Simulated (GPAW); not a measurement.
SiRu:

```
Ru Si
1.0
     2.91612    0.00000    0.00000
     0.00000    2.91612    0.00000
     0.00000    0.00000    2.91612
Ru Si
1 1
Direct
  0.00000 0.00000 0.00000
  0.50000 0.50000 0.50000
```

The cell comes from a database or a generator and needn't be the stable form of this composition.

- Program: GPAW 26.7.0
- Task: relaxation of cell and atoms
- Functional: PBEsol
- Dispersion: D3(BJ)
- Potentials or basis: PAW data sets generated in the run's folder for this functional
- Cutoff: 600 eV
- Basis: pw
- k mesh: 9 × 9 × 9
- Occupations: fermi-dirac, width 0.05 eV
- Spin: no spin polarisation

At the start: pressure -7.2 GPa; volume 12.40 Å³/atom.

Question: Where does the relaxation end?

Answer: Over 3 steps the energy falls by 6.9 meV/atom and the volume is 12.08 Å³/atom (-2.6 %); space group Pm-3m (No. 221, to 0.05 Å).

Step by step:
| step | energy change (eV) | largest force (eV/Å) | pressure (GPa) | volume (Å³) |
| --- | --- | --- | --- | --- |
| 1 | 0.0000 | 0.0000 | -7.20 | 24.80 |
| 2 | -0.0099 | 0.0000 | -3.97 | 24.50 |
| 3 | -0.0137 | 0.0000 | 0.12 | 24.16 |

Final structure:
```
Ru Si
1.0
     2.89072    0.00000    0.00000
     0.00000    2.89072    0.00000
     0.00000    0.00000    2.89072
Ru Si
1 1
Direct
  0.00000 0.00000 0.00000
  0.50000 0.50000 0.50000
```

Caveat: the real-space grid changes only in steps as the cell moves; pairwise dispersion overbinds metals, which lowers pressure and volume.

The PBEsol+D3(BJ) cell relaxation behind this (2 atoms in its input) took 42 s on one thread of Arm Neoverse V1. The host was shared with other jobs.
